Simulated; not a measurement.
A run of the program:

input.yaml

```yaml
crystal:
  lattice:
    - [0.0, 2.790765, 2.790765]
    - [2.790765, 0.0, 2.790765]
    - [2.790765, 2.790765, 0.0]
  atoms:
    - { symbol: Hg, position: [0.0, 0.0, 0.0] }
    - { symbol: S, position: [0.5, 0.5, 0.5] }
hamiltonian:
  xc: hf
  pseudopotentials: { kind: paw }
kpoints:
  mp_grid: { grid: [4, 4, 4] }
  band_path:
    path:
      - [[0.0, 0.0, 0.0], [0.5, 0.0, 0.5], [0.5, 0.25, 0.75], [0.375, 0.375, 0.75], [0.0, 0.0, 0.0], [0.5, 0.5, 0.5], [0.625, 0.25, 0.625], [0.5, 0.25, 0.75], [0.5, 0.5, 0.5], [0.375, 0.375, 0.75]]
      - [[0.625, 0.25, 0.625], [0.5, 0.0, 0.5]]
    npoints: 4
scf:
  occupations: { method: fermi_dirac, width: 0.05 }
  n_extra_bands: 6
output:
  forces: true
  stress: true
  eigenvalues: true
  fatbands: false
```

Potentials or basis: built-in PAW.

Run with:

```console
$ dft run input.yaml --threads 2 --pin off --max-ram 5632MiB --backend cpu --events-out ev --progress --plain --runs-dir out
```

Hardware: 2 threads of Arm Neoverse V1 (shared host).

Task: How long does it take, and how much memory?

Result: Run time: 73 s on 2 threads of Arm Neoverse V1 (shared host), peak memory 0.62 GiB. Counts: scf iterations 37, plane waves 869, k points 8, bands 19.
